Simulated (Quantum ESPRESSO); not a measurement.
# TiSe2 (P-3m1) in Quantum ESPRESSO: notebook

The runs below take TiSe2 through Hubbard U by linear response, phonons, with PBE+U, PBE.

The COD entry that gives the cell may itself be a prediction, so a difference from it is no test against experiment.

All numbers are computed with Quantum ESPRESSO 7.5; they aren't measurements. Logs are shortened: lines on timing, memory, paths and dates and some standing lists are left out, and cuts for length are marked.

### 1 The crystal as given

It takes space group P-3m1 (No. 164, trigonal). Conventional cell: a = 3.536 Å, b = 3.536 Å, c = 6.004 Å, α = 90.00°, β = 90.00°, γ = 120.00°. Ti (site symmetry -3m) has 6 Se at 2.55 Å as nearest neighbours. Se (site symmetry 3m) has 3 Ti at 2.55 Å as nearest neighbours.

### 2 Hubbard U by linear response, PBE+U

pw.in reads:

```
&CONTROL
  calculation = 'scf'
  prefix = 'pwscf'
  outdir = './tmp'
  pseudo_dir = './pseudo'
  tprnfor = .true.
  tstress = .true.
  disk_io = 'low'
/
&SYSTEM
  ibrav = 0
  nat = 3
  ntyp = 2
  ecutwfc = 86
  nbnd = 34
  occupations = 'smearing'
  smearing = 'mv'
  degauss = 0.01999163
/
&ELECTRONS
  conv_thr = 6d-10
  electron_maxstep = 120
  mixing_beta = 0.3
/
ATOMIC_SPECIES
Ti    47.8670 Ti.upf
Se    78.9710 Se.upf
CELL_PARAMETERS angstrom
   3.5360000000    0.0000000000    0.0000000000
  -1.7680000000    3.0622658278    0.0000000000
   0.0000000000    0.0000000000    6.0040000000
ATOMIC_POSITIONS crystal
Ti     0.0000000000    0.0000000000    0.0000000000
Se     0.6666666667    0.3333333333    0.7448000000
Se     0.3333333333    0.6666666667    0.2552000000
K_POINTS automatic
8 8 4 0 0 0
HUBBARD {ortho-atomic}
U Ti-3d 0.0001
```

scf2.in reads:

```
&CONTROL
  calculation = 'scf'
  prefix = 'pwscf'
  outdir = './tmp'
  pseudo_dir = './pseudo'
  tprnfor = .true.
  tstress = .true.
  disk_io = 'low'
/
&SYSTEM
  ibrav = 0
  nat = 3
  ntyp = 2
  ecutwfc = 86
  nbnd = 34
  occupations = 'smearing'
  smearing = 'mv'
  degauss = 0.01999163
/
&ELECTRONS
  conv_thr = 1d-13
  electron_maxstep = 120
  mixing_beta = 0.3
  startingpot = 'file'
  startingwfc = 'file'
/
ATOMIC_SPECIES
Ti    47.8670 Ti.upf
Se    78.9710 Se.upf
CELL_PARAMETERS angstrom
   3.5360000000    0.0000000000    0.0000000000
  -1.7680000000    3.0622658278    0.0000000000
   0.0000000000    0.0000000000    6.0040000000
ATOMIC_POSITIONS crystal
Ti     0.0000000000    0.0000000000    0.0000000000
Se     0.6666666667    0.3333333333    0.7448000000
Se     0.3333333333    0.6666666667    0.2552000000
K_POINTS automatic
8 8 4 0 0 0
HUBBARD {ortho-atomic}
U Ti-3d 0.0001
```

hp.in reads:

```
&INPUTHP
  prefix = 'pwscf'
  outdir = './tmp'
  nq1 = 1
  nq2 = 1
  nq3 = 1
  conv_thr_chi = 1d-06
  niter_max = 80
  iverbosity = 1
  alpha_mix(1) = 0.15
/
```

Potentials or basis: PseudoDojo 0.4.1 SR PBE standard.

Launch:

```bash
> OMP_NUM_THREADS=1 pw.x -in pw.in > pw.out
> OMP_NUM_THREADS=1 pw.x -in scf2.in > scf2.out
> OMP_NUM_THREADS=1 hp.x -in hp.in > hp.out
```

pw.out:

```text
This program is part of the open-source Quantum ESPRESSO suite
     for quantum simulation of materials; please cite
[... 9 lines left out ...]
     --------------------
     sticks:   dense  smooth     PW     G-vecs:    dense   smooth      PW
     Sum        1057    1057    301                47203    47203    7283

     Using Slab Decomposition

     bravais-lattice index     =            0
     lattice parameter (alat)  =       6.6821  a.u.
     unit-cell volume          =     438.7250 (a.u.)^3
     number of atoms/cell      =            3
     number of atomic types    =            2
     number of electrons       =        44.00
     number of Kohn-Sham states=           34
     kinetic-energy cutoff     =      86.0000  Ry
     charge density cutoff     =     344.0000  Ry
     scf convergence threshold =      6.0E-10
     mixing beta               =       0.3000
     number of iterations used =            8  plain     mixing
     Exchange-correlation= PBE
                           (   1   4   3   4   0   0   0)
     Hubbard projectors: ortho-atomic
     Hubbard parameters of DFT+U (Dudarev formulation) in eV:
     U(Ti-3d) =  0.0001

     Internal variables: lda_plus_u =T, lda_plus_u_kind = 0

     Internal variables: orbital_resolved =F, hub_pot_fix =F, apply_U = F

     celldm(1)=   6.682072  celldm(2)=   0.000000  celldm(3)=   0.000000
     celldm(4)=   0.000000  celldm(5)=   0.000000  celldm(6)=   0.000000

     crystal axes: (cart. coord. in units of alat)
               a(1) = (   1.000000   0.000000   0.000000 )
               a(2) = (  -0.500000   0.866025   0.000000 )
               a(3) = (   0.000000   0.000000   1.697964 )

     reciprocal axes: (cart. coord. in units 2 pi/alat)
               b(1) = (  1.000000  0.577350 -0.000000 )
               b(2) = (  0.000000  1.154701  0.000000 )
               b(3) = (  0.000000 -0.000000  0.588941 )

     PseudoPot. # 1 for Ti read from file:
     Ti.upf
     Pseudo is Norm-conserving + core correction, Zval = 12.0
     Generated using ONCVPSP code by D. R. Hamann
     Using radial grid of 1586 points,  6 beta functions with:
                l(1) =   0
                l(2) =   0
                l(3) =   1
                l(4) =   1
                l(5) =   2
                l(6) =   2

     PseudoPot. # 2 for Se read from file:
     Se.upf
     Pseudo is Norm-conserving + core correction, Zval = 16.0
     Generated using ONCVPSP code by D. R. Hamann
     Using radial grid of 1214 points,  6 beta functions with:
                l(1) =   0
                l(2) =   0
                l(3) =   1
                l(4) =   1
                l(5) =   2
                l(6) =   2
[... 105 lines left out ...]
      -0.000  0.000  0.075  0.232  0.000
      -0.000  0.075 -0.000  0.000  0.232

     Number of occupied Hubbard levels =    2.4489

     Threshold (ethr) on eigenvalues was too large:
     Diagonalizing with lowered threshold

     Davidson diagonalization with overlap
     ethr =  2.76E-04,  avg # of iterations =  2.7

     total energy              =    -603.88430505 Ry
     estimated scf accuracy    <       0.12422072 Ry
[... 64 lines left out ...]
     iteration # 11     ecut=    86.00 Ry     beta= 0.30
     Davidson diagonalization with overlap
     ethr =  2.95E-12,  avg # of iterations =  2.4

     End of self-consistent calculation

     =================== HUBBARD OCCUPATIONS ===================
     ------------------------ ATOM    1 ------------------------
     Tr[ns(  1)] =   2.78395
     eigenvalues:
       0.191  0.213  0.213  0.387  0.387
     eigenvectors (columns):
       1.000 -0.000 -0.000  0.000 -0.000
      -0.000 -0.441 -0.263  0.245  0.823
       0.000  0.263 -0.441 -0.823  0.245
       0.000 -0.440  0.737 -0.492  0.147
       0.000  0.737  0.440  0.147  0.492
     occupation matrix ns (before diag.):
       0.191 -0.000 -0.000 -0.000 -0.000
      -0.000  0.341 -0.000  0.000  0.077
      -0.000 -0.000  0.341  0.077 -0.000
      -0.000  0.000  0.077  0.259  0.000
[... 94 lines left out ...]
   -47.5124 -37.2879 -37.2871 -37.2867 -37.2864 -37.2760 -37.2755 -37.2755
   -37.2751 -37.2671 -37.2670 -23.8171 -23.7580 -23.7368  -2.5268  -2.3405
     5.3242   5.7299   7.5168   7.6872   8.6605   9.0606  10.1089  11.5115
    11.7969  13.1686  13.3711  15.8541  16.3928  17.7868  19.1804  21.1806
    22.1509  23.0497

          k = 0.0000-0.5774 0.0000 (  5900 PWs)   bands (ev):

   -47.5114 -37.2879 -37.2870 -37.2866 -37.2860 -37.2758 -37.2758 -37.2757
   -37.2747 -37.2670 -37.2668 -23.8300 -23.7609 -23.7338  -2.2900  -2.2490
     4.9210   6.3154   7.3295   7.3821   7.8011   8.6968  10.1868  11.4443
    11.8314  13.2984  13.7342  16.3109  16.9075  17.5524  19.1361  20.0206
    21.0779  22.3887

          k = 0.0000-0.5774 0.1472 (  5940 PWs)   bands (ev):

   -47.5114 -37.2879 -37.2870 -37.2865 -37.2861 -37.2759 -37.2757 -37.2756
   -37.2749 -37.2670 -37.2668 -23.8300 -23.7609 -23.7338  -2.3623  -2.1648
     4.8743   5.8563   7.2757   7.6804   8.2306   8.9057  10.1115  11.4433
    11.8189  13.4549  13.6173  15.4133  16.5997  18.1735  18.7898  19.8534
    20.9916  24.3618

          k = 0.0000-0.5774-0.2945 (  5928 PWs)   bands (ev):

   -47.5114 -37.2880 -37.2869 -37.2863 -37.2863 -37.2760 -37.2756 -37.2755
   -37.2751 -37.2669 -37.2669 -23.8300 -23.7609 -23.7338  -2.3962  -2.1189
     4.8470   5.5323   7.3825   7.5891   8.8789   9.0936   9.9311  11.4420
    11.8011  13.1916  13.9593  15.2154  16.1246  16.9841  19.1461  20.9372
    21.8778  23.2231
[... 139 lines left out ...]
   -47.5124 -37.2879 -37.2871 -37.2868 -37.2862 -37.2760 -37.2757 -37.2754
   -37.2749 -37.2672 -37.2669 -23.8171 -23.7580 -23.7368  -2.5587  -2.3157
     5.4431   6.0756   7.3945   7.8158   7.8320   8.8267  10.2650  11.4781
    11.6493  13.4945  13.9247  15.7354  17.3237  17.8593  18.9988  20.1155
    21.2211  23.1947

          k =-0.1250 0.3608-0.1472 (  5910 PWs)   bands (ev):

   -47.5131 -37.2878 -37.2871 -37.2870 -37.2865 -37.2760 -37.2756 -37.2753
   -37.2750 -37.2673 -37.2670 -23.8031 -23.7608 -23.7388  -2.7739  -2.3195
     5.8485   6.2954   7.1262   7.7486   8.1508   8.5308  10.8006  11.2875
    11.7131  12.9624  13.6399  16.8760  18.3708  18.4100  18.9915  20.0953
    20.2729  21.9677

          k =-0.1250 0.5052-0.1472 (  5909 PWs)   bands (ev):

   -47.5114 -37.2878 -37.2870 -37.2866 -37.2862 -37.2760 -37.2757 -37.2755
   -37.2750 -37.2670 -37.2668 -23.8228 -23.7682 -23.7338  -2.2976  -2.2454
     5.1994   5.9547   7.3753   7.5652   7.8622   8.1683  10.7134  11.4094
    11.7100  13.0267  13.7964  16.0168  17.6676  18.4339  18.5552  19.3401
    21.6757  23.2690

     the Fermi energy is    10.0814 ev

!    total energy              =    -603.90105603 Ry
     estimated scf accuracy    <          1.8E-10 Ry
     smearing contrib. (-TS)   =      -0.00020814 Ry
     internal energy E=F+TS    =    -603.90084789 Ry

     The total energy is F=E-TS. E is the sum of the following terms:
     one-electron contribution =    -323.56945604 Ry
     hartree contribution      =     172.28425569 Ry
     xc contribution           =    -114.32735320 Ry
     ewald contribution        =    -338.28830143 Ry
     Hubbard energy            =       0.00000709 Ry

     convergence has been achieved in  11 iterations

     Forces acting on atoms (cartesian axes, Ry/au):

     atom    1 type  1   force =    -0.00000000    0.00000000    0.00000000
     atom    2 type  2   force =    -0.00000000   -0.00000000   -0.00241679
     atom    3 type  2   force =     0.00000000   -0.00000000    0.00241679

     Total force =     0.003418     Total SCF correction =     0.000046

     Computing stress (Cartesian axis) and pressure

          total   stress  (Ry/bohr**3)                   (kbar)     P=       14.50
   0.00007805   0.00000000   0.00000000           11.48        0.00        0.00
   0.00000000   0.00007805   0.00000000            0.00       11.48        0.00
  -0.00000000  -0.00000000   0.00013963           -0.00       -0.00       20.54

=------------------------------------------------------------------------------=
   JOB DONE.
=------------------------------------------------------------------------------=
```

hp.out:

```text
This program is part of the open-source Quantum ESPRESSO suite
     for quantum simulation of materials; please cite
         "P. Giannozzi et al., J. Phys.:Condens. Matter 21 395502 (2009);
         "P. Giannozzi et al., J. Phys.:Condens. Matter 29 465901 (2017);
         "P. Giannozzi et al., J. Chem. Phys. 152 154105 (2020);
     in publications or presentations arising from this work. More details at

[... 190 lines left out ...]

     PRINTING TIMING FROM HP ROUTINES:

     PRINTING TIMING FROM LR MODULE:

=------------------------------------------------------------------------------=
   JOB DONE.
=------------------------------------------------------------------------------=
```

Run time: 7.3 min. Hardware: 1 thread of Intel Xeon Platinum 8488C (Sapphire Rapids), shared host; peak memory 0.2 GiB.

What came out:

```yaml
Free_energy: -8216.4924 eV
Pressure: 1.5 GPa
Largest_force: 0.062 eV/Å
Band_gap_on_the_k_mesh: none (metal or under the smearing width)
Hubbard_U_from_linear_response: 3.96 eV
```

Forces on the atoms (eV/Å):
```
Ti   0.000  0.000  0.000
Se   0.000  0.000 -0.062
Se   0.000  0.000  0.062
```

Levels at points of the mesh, in eV from the Fermi level:
| k point | band 20 | band 21 | band 22 | band 23 | band 24 | band 25 |
| --- | --- | --- | --- | --- | --- | --- |
| (0.00, 0.00, 0.00) | 0.19 | 0.47 | 0.47 | 0.47 | 0.47 | 0.66 |
| (0.00, 0.00, -0.50) | -2.25 | 0.25 | 0.25 | 0.45 | 0.45 | 1.23 |
| (0.00, -0.50, 0.00) | -2.70 | -2.28 | -1.38 | 0.11 | 1.36 | 1.75 |
| (0.00, -0.50, -0.50) | -2.49 | -1.20 | -0.99 | -0.15 | 1.36 | 1.72 |

Eigenvalues of the final occupation matrices:
| site | spin | trace | eigenvalues |
| --- | --- | --- | --- |
| Ti 1 3d | each | 1.39 | 0.19 0.21 0.21 0.39 0.39 |

Hubbard U from linear response:
| site | manifold | U (eV) |
| --- | --- | --- |
| 1 | Ti-3d | 3.96 |
On the first site the bare response is -0.822 and the screened one -0.193 eV⁻¹.

Caveat: the computed U isn't converged in cell size; this functional lacks dispersion, which binds the layers, so the pressure and a relaxed spacing across them are unreliable; U without spin polarisation on a metal has little footing.

[end of part 1 of 2]
